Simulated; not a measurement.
Geometry optimisation: input, command and trajectory.

```yaml
crystal:
  lattice:
    - [3.6226391946, -1.9362608438, -0.0140862417]
    - [3.6226391946, 1.9362608438, -0.0140862417]
    - [-0.5875034474, 0.0, 10.3862770427]
  atoms:
    - { symbol: "Y", position: [0.1437173872, 0.1437173872, 0.1312188964] }
    - { symbol: "Y", position: [0.8562826128, 0.8562826128, 0.8687811036] }
    - { symbol: C, position: [0.4221866694, 0.4221866694, 0.0305624607] }
    - { symbol: C, position: [0.5778133306, 0.5778133306, 0.9694375393] }
    - { symbol: I, position: [0.1740039001, 0.1740039001, 0.6684832376] }
    - { symbol: I, position: [0.8259960999, 0.8259960999, 0.3315167624] }
basis:
  ecutwfc: 420
kpoints:
  mp_grid: { grid: [10, 10, 4] }
hamiltonian:
  xc: pbe
  dispersion: d3bj
scf:
  occupations: { method: gaussian, width: 0.1 }
output:
  forces: true
  stress: true
  eigenvalues: true
relax:
  adjacent_minimum: "off"
  f_tol: 0.02
  max_steps: 70
  cell: { stress_tol: 0.1 }
```

```bash
dft run input.yaml --threads 2 --pin off --max-ram 5120MiB --backend cpu --events-out ev --progress --plain --runs-dir out
```

Computed with an electronic-structure code, DFT PBE+D3(BJ), scalar-relativistic, plane waves, PAW.

Of 9 frames 9 are shown, positions in Å and forces in eV/Å; the SCF threshold varies from step to step. Steps run on the plane waves of an earlier cell, with a Pulay correction in the pressure. The basis is chosen afresh for the last frame, the zero of the energies, and can be on the way; energy and pressure step there, also at an unchanged geometry. The mark taken_back stands on steps that the optimiser undid.

```xyz
6
Lattice="3.6226 -1.9363 -0.0141 3.6226 1.9363 -0.0141 -0.5875 0.0000 10.3863" Properties=species:S:1:pos:R:3:forces:R:3 pbc="T T T" step=1 free_energy_over_end_meV_per_atom=0.74 pressure_GPa=-0.02
Y     0.9642    0.0000    1.3588    0.0090    0.0000    0.0610
Y     5.6936    0.0000    8.9993   -0.0090    0.0000   -0.0610
C     3.0409    0.0000    0.3055    0.1210    0.0000   -0.0370
C     3.6169    0.0000   10.0526   -0.1210    0.0000    0.0370
I     0.8680    0.0000    6.9382    0.0110    0.0000   -0.0650
I     5.7898    0.0000    3.4200   -0.0110    0.0000    0.0650
6
Lattice="3.6031 -1.9163 -0.0129 3.6031 1.9163 -0.0129 -0.5811 0.0000 10.3031" Properties=species:S:1:pos:R:3:forces:R:3 pbc="T T T" step=2 free_energy_over_end_meV_per_atom=3.21 pressure_GPa=-0.36 taken_back
Y     0.9668    0.0000    1.4103   -0.0470    0.0000   -0.2200
Y     5.6583    0.0000    8.8671    0.0470    0.0000    0.2200
C     3.0270    0.0000    0.3154    0.0210    0.0000    0.1090
C     3.5981    0.0000    9.9620   -0.0210    0.0000   -0.1090
I     0.8613    0.0000    6.7743    0.0100    0.0000    0.1720
I     5.7638    0.0000    3.5031   -0.0100    0.0000   -0.1720
6
Lattice="3.6135 -1.9302 -0.0166 3.6135 1.9302 -0.0166 -0.5934 0.0000 10.3645" Properties=species:S:1:pos:R:3:forces:R:3 pbc="T T T" step=3 free_energy_over_end_meV_per_atom=0.02 pressure_GPa=-0.08
Y     0.9631    0.0000    1.3728   -0.0070    0.0000   -0.0080
Y     5.6706    0.0000    8.9584    0.0070    0.0000    0.0080
C     3.0351    0.0000    0.3080    0.0600    0.0000    0.0080
C     3.5986    0.0000   10.0233   -0.0600    0.0000   -0.0080
I     0.8589    0.0000    6.8906    0.0090    0.0000    0.0000
I     5.7748    0.0000    3.4407   -0.0090    0.0000    0.0000
6
Lattice="3.6172 -1.9288 -0.0187 3.6172 1.9288 -0.0187 -0.5999 0.0000 10.3654" Properties=species:S:1:pos:R:3:forces:R:3 pbc="T T T" step=4 free_energy_over_end_meV_per_atom=0.03 pressure_GPa=-0.07 taken_back
Y     0.9646    0.0000    1.3709   -0.0070    0.0000    0.0070
Y     5.6698    0.0000    8.9571    0.0070    0.0000   -0.0070
C     3.0410    0.0000    0.3084   -0.0400    0.0000    0.0410
C     3.5934    0.0000   10.0196    0.0400    0.0000   -0.0410
I     0.8636    0.0000    6.8899   -0.0140    0.0000    0.0060
I     5.7708    0.0000    3.4381    0.0140    0.0000   -0.0060
6
Lattice="3.6116 -1.9298 -0.0187 3.6116 1.9298 -0.0187 -0.5989 0.0000 10.3625" Properties=species:S:1:pos:R:3:forces:R:3 pbc="T T T" step=5 free_energy_over_end_meV_per_atom=-0.04 pressure_GPa=-0.03
Y     0.9619    0.0000    1.3721   -0.0060    0.0000    0.0030
Y     5.6625    0.0000    8.9530    0.0060    0.0000   -0.0030
C     3.0351    0.0000    0.3084    0.0130    0.0000    0.0190
C     3.5892    0.0000   10.0167   -0.0130    0.0000   -0.0190
I     0.8562    0.0000    6.8872    0.0020    0.0000    0.0010
I     5.7681    0.0000    3.4380   -0.0020    0.0000   -0.0010
6
Lattice="3.6037 -1.9301 -0.0257 3.6037 1.9301 -0.0257 -0.6178 0.0000 10.3700" Properties=species:S:1:pos:R:3:forces:R:3 pbc="T T T" step=6 free_energy_over_end_meV_per_atom=-0.11 pressure_GPa=-0.04
Y     0.9568    0.0000    1.3739    0.0060    0.0000   -0.0040
Y     5.6328    0.0000    8.9447   -0.0060    0.0000    0.0040
C     3.0309    0.0000    0.3086    0.0140    0.0000   -0.0080
C     3.5588    0.0000   10.0101   -0.0140    0.0000    0.0080
I     0.8377    0.0000    6.8874    0.0000    0.0000    0.0000
I     5.7520    0.0000    3.4312    0.0000    0.0000    0.0000
6
Lattice="3.6037 -1.9301 -0.0257 3.6037 1.9301 -0.0257 -0.6178 0.0000 10.3700" Properties=species:S:1:pos:R:3:forces:R:3 pbc="T T T" step=7 free_energy_over_end_meV_per_atom=0.00 pressure_GPa=-0.04
Y     0.9568    0.0000    1.3739    0.0060    0.0000   -0.0040
Y     5.6328    0.0000    8.9447   -0.0060    0.0000    0.0040
C     3.0309    0.0000    0.3086    0.0140    0.0000   -0.0080
C     3.5588    0.0000   10.0101   -0.0140    0.0000    0.0080
I     0.8377    0.0000    6.8874    0.0000    0.0000    0.0000
I     5.7520    0.0000    3.4312    0.0000    0.0000    0.0000
6
Lattice="3.6024 -1.9299 -0.0246 3.6024 1.9299 -0.0246 -0.6144 0.0000 10.3641" Properties=species:S:1:pos:R:3:forces:R:3 pbc="T T T" step=8 free_energy_over_end_meV_per_atom=-0.01 pressure_GPa=0.02
Y     0.9570    0.0000    1.3738   -0.0040    0.0000    0.0030
Y     5.6335    0.0000    8.9412    0.0040    0.0000   -0.0030
C     3.0298    0.0000    0.3095   -0.0020    0.0000    0.0010
C     3.5606    0.0000   10.0055    0.0020    0.0000   -0.0010
I     0.8406    0.0000    6.8825    0.0000    0.0000   -0.0010
I     5.7498    0.0000    3.4325    0.0000    0.0000    0.0010
6
Lattice="3.6024 -1.9299 -0.0246 3.6024 1.9299 -0.0246 -0.6144 0.0000 10.3641" Properties=species:S:1:pos:R:3:forces:R:3 pbc="T T T" step=9 free_energy_over_end_meV_per_atom=0.00 pressure_GPa=0.02
Y     0.9570    0.0000    1.3738   -0.0040    0.0000    0.0030
Y     5.6335    0.0000    8.9412    0.0040    0.0000   -0.0030
C     3.0298    0.0000    0.3095   -0.0020    0.0000    0.0010
C     3.5606    0.0000   10.0055    0.0020    0.0000   -0.0010
I     0.8406    0.0000    6.8825    0.0000    0.0000   -0.0010
I     5.7498    0.0000    3.4325    0.0000    0.0000    0.0010
```

Time: 3.8 min on 2 threads of Arm Neoverse V1, on a shared host, peak memory 0.76 GiB.